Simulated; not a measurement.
Least gaps of 6 solids at two levels of theory, each on its r2SCAN cell, computed with a PAW code; one solid is withheld. Hybrids mostly run on coarser meshes. The set is drawn from solids with one anion, without Pb, Bi, Tl or Hg, whose band edges agree at both levels. (Simulation; spin polarisation is off.)

```
           solid  r2SCAN (eV)  HSE06 (eV)   edges, r2SCAN
InP (zincblende)         1.03        1.36               Γ
 BP (zincblende)         1.41        1.96  Γ → Γ–X (0.83)
  MgSiP2 (I-42d)         1.62        2.00               Γ
AlP (zincblende)         1.93        2.28           Γ → X
      B6P (R-3m)         2.67        3.22           T → L
```

(1) Fit a straight line y = a x + b, with x the r2SCAN gap and y the HSE06 gap.

(2) GaP (zincblende) has an r2SCAN gap of 1.84 eV. Predict its HSE06 gap.

(3) Is the correction a rigid shift, or does it grow with the gap?

Answers

(1) n = 5, Σx = 8.660, Σy = 10.820, Σx² = 16.527, Σxy = 20.402. Then a = (nΣxy − ΣxΣy)/(nΣx² − (Σx)²) = 1.088 and b = (Σy − aΣx)/n = +0.280 eV. The standard error of a is 0.089, and the residuals are InP -0.04, BP +0.15, MgSiP₂ -0.04, AlP -0.10, B₆P +0.04 eV.

(2) 1.088 × 1.84 + (0.280) = 2.28 eV; the run gives 2.26 eV. The miss, -0.02 eV, is within the scatter of the fitted rows (largest residual 0.15 eV).

(3) The slope, 1.088 ± 0.089, can't be told from one, so these rows are served by a rigid shift of +0.43 eV. The row-by-row corrections run from +0.33 to +0.55 eV.

No spin-orbit coupling is included; it can move band edges with weight on the heavy atoms by tenths of an eV.

Where an edge lies off the special points, it is a point of the mesh or the k point where a search put PBE's edge or least direct gap, reused for the other functionals, whose own edges may lie a little apart.

The meshes of the hybrids are coarse, so their gaps aren't converged to the digits shown.

Run times: 34 timed runs behind this (inputs of 2 to 14 atoms) took 0.71 s to 2.6 min of wall time each (median 5.9 s), on 2 to 4 threads of various AMD EPYC, Arm Neoverse and Intel Xeon processors (where recorded), plus one NVIDIA H100 GPU for 6 of the runs. Among them: PBE band structure (6 runs), 0.71 to 19 s each on 2 to 4 threads, plus one NVIDIA H100 GPU for one of the runs; HSE06 single point (6 runs), 8.3 to 70 s each on 2 to 4 threads, plus one NVIDIA H100 GPU for 2 of the runs. Each time covers all that its run computed. Some hosts were shared, and the program was a development build.
